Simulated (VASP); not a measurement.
# LaH3 (Fm-3m) in VASP: single point with PBE

Aim: the single point of LaH3 with PBE.

All numbers are computed with VASP 6.6.1; they aren't measurements. Logs are shortened: lines on timing, memory, paths and dates and some standing lists are left out, and cuts for length are marked.

### 1 The crystal as given

Symmetry: Fm-3m, No. 225, cubic system. The conventional cell has a = 5.573 Å, b = 5.573 Å, c = 5.573 Å, α = 90.00°, β = 90.00°, γ = 90.00°. La (site symmetry m-3m) has 8 H at 2.41 Å as nearest neighbours. H (site symmetry -43m) has 4 La at 2.41 Å and 4 H at 2.41 Å as nearest neighbours. H (site symmetry m-3m) has 8 H at 2.41 Å as nearest neighbours.

The cell comes from a database or a generator and needn't be the stable form of this composition.

### 2 Single point, PBE

The input, INCAR:

```
SYSTEM = LaH3
PREC = Accurate
ENCUT = 450
EDIFF = 1E-7
ISMEAR = 0
SIGMA = 0.02
LREAL = .FALSE.
LASPH = .TRUE.
NELM = 100
ALGO = Normal
ISIF = 2
LWAVE = .FALSE.
LCHARG = .FALSE.
GGA = PE
```

The input, KPOINTS:

```
regular mesh
0
G
  4 4 4
  0 0 0
```

The input, POSCAR:

```
LaH3
1.0
    0.0000000000      2.7864794500      2.7864794500
    2.7864794500      0.0000000000      2.7864794500
    2.7864794500      2.7864794500      0.0000000000
La H
1 3
Direct
    0.0000000000      0.0000000000      0.0000000000
    0.2500000000      0.2500000000      0.2500000000
    0.7500000000      0.7500000000      0.7500000000
    0.5000000000      0.5000000000      0.5000000000
```

Potentials or basis: VASP PAW PBE potentials, release 64 (La_GW, H_GW).

The run is started by

```
$ cat potpaw_PBE.64/La_GW/POTCAR potpaw_PBE.64/H_GW/POTCAR > POTCAR
$ mpirun -np 1 vasp_std > vasp.out
```

OUTCAR:

```text
SYSTEM = LaH3
   PREC = Accurate
   ENCUT = 450
   EDIFF = 1E-7
   ISMEAR = 0
   LREAL = .FALSE.
   LASPH = .TRUE.
   NELM = 100
   ISIF = 2
   GGA = PE

 ion  position               nearest neighbor table
   1  0.000  0.000  0.000-
   2  0.250  0.250  0.250-
   3  0.750  0.750  0.750-
   4  0.500  0.500  0.500-

  LATTYP: Found a face centered cubic cell.
 ALAT       =     5.5729589000

  Lattice vectors:

 A1 = (   0.0000000000,   2.7864794500,   2.7864794500)
 A2 = (   2.7864794500,   0.0000000000,   2.7864794500)
 A3 = (   2.7864794500,   2.7864794500,   0.0000000000)

Analysis of symmetry for initial positions (statically):
=====================================================================
 Subroutine PRICEL returns:
 Original cell was already a primitive cell.

 Routine SETGRP: Setting up the symmetry group for a
 face centered cubic supercell.

 Subroutine GETGRP returns: Found 48 space group operations
 (whereof 48 operations were pure point group operations)
 out of a pool of 48 trial point group operations.

The static configuration has the point symmetry O_h .

Analysis of symmetry for dynamics (positions and initial velocities):
=====================================================================
 Subroutine PRICEL returns:
 Original cell was already a primitive cell.

 Routine SETGRP: Setting up the symmetry group for a
 face centered cubic supercell.

 Subroutine GETGRP returns: Found 48 space group operations
 (whereof 48 operations were pure point group operations)
 out of a pool of 48 trial point group operations.

The dynamic configuration has the point symmetry O_h .

 Subroutine INISYM returns: Found 48 space group operations
 (whereof 48 operations are pure point group operations),
 and found     1 'primitive' translations

----------------------------------------------------------------------------------------

                                     Primitive cell

  volume of cell :      43.2711

  direct lattice vectors                    reciprocal lattice vectors
     0.000000000  2.786479450  2.786479450    -0.179437892  0.179437892  0.179437892
     2.786479450  0.000000000  2.786479450     0.179437892 -0.179437892  0.179437892
     2.786479450  2.786479450  0.000000000     0.179437892  0.179437892 -0.179437892

  length of vectors
     3.940677029  3.940677029  3.940677029     0.310795547  0.310795547  0.310795547

  position of ions in fractional coordinates (direct lattice)
     0.000000000  0.000000000  0.000000000
     0.250000000  0.250000000  0.250000000
     0.750000000  0.750000000  0.750000000
     0.500000000  0.500000000  0.500000000

  ion indices of the primitive-cell ions
   primitive index   ion index
                 1           1
                 2           2
                 3           3
                 4           4

----------------------------------------------------------------------------------------

 KPOINTS: regular mesh

Automatic generation of k-mesh.
 Grid dimensions read from file:
 generate k-points for:    4    4    4

 Generating k-lattice:

  Cartesian coordinates                     Fractional coordinates (reciprocal lattice)
    -0.044859473  0.044859473  0.044859473     0.250000000  0.000000000  0.000000000
     0.044859473 -0.044859473  0.044859473     0.000000000  0.250000000  0.000000000
     0.044859473  0.044859473 -0.044859473     0.000000000  0.000000000  0.250000000

  Length of vectors
     0.077698887  0.077698887  0.077698887

  Shift w.r.t. Gamma in fractional coordinates (k-lattice)
     0.000000000  0.000000000  0.000000000

 Subroutine IBZKPT returns following result:
 ===========================================

 Found      8 irreducible k-points:

 Following reciprocal coordinates:
            Coordinates               Weight
  0.000000  0.000000  0.000000      1.000000
  0.250000  0.000000  0.000000      8.000000
  0.500000  0.000000  0.000000      4.000000
  0.250000  0.250000  0.000000      6.000000
  0.500000  0.250000  0.000000     24.000000
 -0.250000  0.250000  0.000000     12.000000
  0.500000  0.500000  0.000000      3.000000
 -0.250000  0.500000  0.250000      6.000000
   k-points           NKPTS =      8   k-points in BZ     NKDIM =      8   number of bands    NBANDS=     11
   number of dos      NEDOS =    301   number of ions     NIONS =      4
   total plane-waves  NPLWV =  21952
   dimension x,y,z NGX =    28 NGY =   28 NGZ =   28
   dimension x,y,z NGXF=    56 NGYF=   56 NGZF=   56
   ions per type =               1   3
   NGX,Y,Z   is equivalent  to a cutoff of  11.81, 11.81, 11.81 a.u.
   NGXF,Y,Z  is equivalent  to a cutoff of  23.62, 23.62, 23.62 a.u.
 SYSTEM =  LaH3
   PREC   = accura    normal or accurate (medium, high low for compatibility)
   ISTART =      0    job   : 0-new  1-cont  2-samecut
   ICHARG =      2    charge: 1-file 2-atom 10-const
   ISPIN  =      1    spin polarized calculation?
   LNONCOLLINEAR =      F non collinear calculations
   LSORBIT =      F    spin-orbit coupling
   LASPH  =      T    aspherical Exc in radial PAW
   ENCUT  =  450.0 eV  33.07 Ry    5.75 a.u.   6.82  6.82  6.82*2*pi/ulx,y,z
   NELM   =    100;   NELMIN=  2; NELMDL= -5     # of ELM steps
   EDIFF  = 0.1E-06   stopping-criterion for ELM
   LREAL  =      F    real-space projection
   EDIFFG = 0.1E-05   stopping-criterion for IOM
   NSW    =      0    number of steps for IOM
   IBRION =     -1    ionic relax: 0-MD 1-quasi-New 2-CG
   NFREE  =      0    steps in history (QN), initial steepest desc. (CG)
   ISIF   =      2    stress and relaxation
   ISYM   =      2    0-nonsym 1-usesym 2-fastsym
   POTIM  = 0.5000    time-step for ionic-motion
   TEBEG  =    0.0;   TEEND  =   0.0 temperature during run
   PSTRESS=    0.0 pullay stress
   NELECT =      14.0000    total number of electrons
   NUPDOWN=      -1.0000    fix difference up-down
   EMIN   =  10.00;   EMAX   =-10.00  energy-range for DOS
   EFERMI =   0.00;   METHOD = LEGACY
   ISMEAR =     0;   SIGMA  =   0.02  broadening in eV -4-tet -1-fermi 0-gaus
   EFERMI_NEDOS =   21; number of points for ismear=-14 and -15
   IALGO  =     38    algorithm
   IMIX   =      4    mixing-type and parameters
     AMIX     =   0.40;   BMIX     =  1.00
     AMIX_MAG =   1.60;   BMIX_MAG =  1.00
  volume/ion in A,a.u.               =      10.82        73.00
  Fermi-wavevector in a.u.,A,eV,Ry     =   1.123876  2.123817 17.185477  1.263097
  Thomas-Fermi vector in A             =   2.260545
   LORBIT       =      0    0 simple, 1 ext, 2 COOP (PROOUT), +10 PAW based schemes
   GGA     = PE    functional components
   LHFCALC =     F    Hartree Fock is set to
   AEXX    =    0.0000 exact exchange contribution
   IVDW    =     0    specifies the selected vdW correction
   LEPSILON=     F    determine dielectric tensor
   LRPA    =     F    only Hartree local field effects (RPA)
 non-spin polarized calculation
 Gauss-broadening in eV      SIGMA  =   0.02
  energy-cutoff  :      450.00
  volume of cell :       43.27
 maximum number of plane-waves:       960
   NGX = 13   NGY = 13   NGZ = 13

 number of electron      14.0000003 magnetization

 Free energy of the ion-electron system (eV)
  ---------------------------------------------------
  ext. energy  EPLUGINS =         0.00000000
  ---------------------------------------------------
  free energy    TOTEN  =       -17.08066600 eV

  energy without entropy =      -17.07993820  energy(sigma->0) =      -17.08030210

 E-fermi :   8.5150     XC(G=0): -10.1645

 val. band max:        6.9283279318   @ k =   0.2500   0.0000   0.0000
 cond. band min:       8.5312989232   @ k =   0.5000   0.0000   0.0000
 fundamental gap:      1.6029709913
 Fermi energy:         8.5150306760

 k-point     1 :       0.0000    0.0000    0.0000
  band No.  band energies     occupation
      1     -25.0661      2.00000
      2      -8.2986      2.00000
      3      -8.2986      2.00000
      4      -8.2986      2.00000
      5       0.2961      2.00000
      6       5.2965      2.00000
      7       8.6839      0.00000
      8       8.6839      0.00000
      9       8.6839      0.00000
     10       8.6964      0.00000
     11       9.5194      0.00000

 k-point     2 :       0.2500    0.0000    0.0000
  band No.  band energies     occupation
      1     -25.0036      2.00000
      2      -8.9188      2.00000
      3      -8.3616      2.00000
      4      -8.3616      2.00000
      5       1.5399      2.00000
      6       4.1765      2.00000
      7       6.9283      2.00000
      8       8.8242      0.00000
      9       8.8242      0.00000
     10       9.5107      0.00000
     11       9.5122      0.00000

 k-point     3 :       0.5000    0.0000    0.0000
  band No.  band energies     occupation
      1     -24.9403      2.00000
      2      -9.4500      2.00000
      3      -8.4232      2.00000
      4      -8.4232      2.00000
      5       2.2916      2.00000
      6       4.2661      2.00000
      7       6.1277      2.00000
      8       8.5313      0.25000
      9       8.5313      0.25000
     10       9.6016      0.00000
     11       9.6061      0.00000

 k-point     4 :       0.2500    0.2500    0.0000
  band No.  band energies     occupation
      1     -24.9833      2.00000
      2      -8.9143      2.00000
      3      -8.4758      2.00000
      4      -8.4758      2.00000
      5       1.9581      2.00000
      6       3.6468      2.00000
      7       5.9974      2.00000
      8       9.2765      0.00000
      9       9.2765      0.00000
     10       9.7434      0.00000
     11       9.7692      0.00000

 k-point     5 :       0.5000    0.2500    0.0000
  band No.  band energies     occupation
      1     -24.9198      2.00000
      2      -9.2564      2.00000
      3      -8.7380      2.00000
      4      -8.5364      2.00000
      5       3.0365      2.00000
      6       3.6166      2.00000
      7       4.7419      2.00000
      8       9.2964      0.00000
      9       9.4089      0.00000
     10       9.6602      0.00000
     11       9.7889      0.00000

 k-point     6 :      -0.2500    0.2500    0.0000
  band No.  band energies     occupation
      1     -24.9406      2.00000
      2      -9.1391      2.00000
      3      -8.7690      2.00000
      4      -8.4246      2.00000
      5       2.9173      2.00000
      6       3.8593      2.00000
      7       4.8604      2.00000
      8       9.1486      0.00000
      9       9.3875      0.00000
     10       9.5068      0.00000
     11       9.8449      0.00000

 k-point     7 :       0.5000    0.5000    0.0000
  band No.  band energies     occupation
      1     -24.8993      2.00000
      2      -9.3894      2.00000
      3      -8.6456      2.00000
      4      -8.6456      2.00000
      5       2.7090      2.00000
      6       2.9043      2.00000
      7       5.1957      2.00000
      8       9.5925      0.00000
      9       9.5938      0.00000
     10       9.7053      0.00000
     11       9.9151      0.00000

 k-point     8 :      -0.2500    0.5000    0.2500
  band No.  band energies     occupation
      1     -24.8988      2.00000
      2      -9.0395      2.00000
      3      -9.0395      2.00000
      4      -8.6813      2.00000
      5       3.5738      2.00000
      6       3.9010      2.00000
      7       3.9010      2.00000
      8       8.7754      0.00000
      9       9.6388      0.00000
     10       9.6396      0.00000
     11       9.9308      0.00000

------------------------ aborting loop because EDIFF is reached ----------------------------------------

  FORCE on cell =-STRESS in cart. coord.  units (eV):
  Direction    XX          YY          ZZ          XY          YZ          ZX
  --------------------------------------------------------------------------------------
  -------------------------------------------------------------------------------------
  Total       -0.2547015     -0.2547015     -0.2547015     -0.0000000     -0.0000000      0.0000000
  in kB       -9.4307127     -9.4307127     -9.4307127     -0.0000000     -0.0000000      0.0000000
  external PRESSURE =      -9.4307127 kB  Pullay stress =       0.0000000 kB

 VOLUME and BASIS-vectors are now :
 -----------------------------------------------------------------------------
  energy-cutoff  :      450.00
  volume of cell :       43.27
      direct lattice vectors                 reciprocal lattice vectors
     0.000000000  2.786479450  2.786479450    -0.179437892  0.179437892  0.179437892
     2.786479450  0.000000000  2.786479450     0.179437892 -0.179437892  0.179437892
     2.786479450  2.786479450  0.000000000     0.179437892  0.179437892 -0.179437892

 POSITION                                       TOTAL-FORCE (eV/Angst)
 -----------------------------------------------------------------------------------
      0.00000      0.00000      0.00000         0.000000     -0.000000      0.000000
      1.39324      1.39324      1.39324        -0.000000     -0.000000     -0.000000
      4.17972      4.17972      4.17972         0.000000      0.000000      0.000000
      2.78648      2.78648      2.78648         0.000000     -0.000000      0.000000
 -----------------------------------------------------------------------------------
    total drift:                               -0.000000     -0.000000      0.000000

  FREE ENERGIE OF THE ION-ELECTRON SYSTEM (eV)
  ---------------------------------------------------
  free  energy   TOTEN  =       -17.0806660033 eV

  energy  without entropy=      -17.0799382011  energy(sigma->0) =      -17.08030210
```

Wall time 19 s (1 thread of AMD EPYC 7R13 (Zen 3), shared host); peak memory 0.13 GiB.

What came out:

| Item | Value |
| --- | --- |
| Free energy | -17.0807 eV |
| Pressure | -0.9 GPa |
| Band gap on the k mesh | none (metal or under the smearing width) |

Levels at points of the mesh, in eV from the Fermi level:
```
           k point  band 4  band 5  band 6  band 7  band 8  band 9  band 10  band 11
(0.00, 0.00, 0.00)  -16.81   -8.22   -3.22    0.17    0.17    0.17     0.18     1.00
(0.50, 0.00, 0.00)  -16.94   -6.22   -4.25   -2.39    0.02    0.02     1.09     1.09
(0.50, 0.50, 0.00)  -17.16   -5.81   -5.61   -3.32    1.08    1.08     1.19     1.40
```

Caveat: the k mesh is coarse (spacing up to 0.49 Å⁻¹), so the values aren't converged.

### 3 The reference run

An earlier run on the cell as given: functional PBE; potentials or basis VASP PAW PBE potentials, release 64 (La, H); cutoff 520 eV; k mesh 8 × 8 × 8; occupations fermi-dirac, width 0.05 eV; no spin polarisation.

- Pressure: -0.4 GPa
- Band gap on the k mesh: none (metal or under the smearing width)
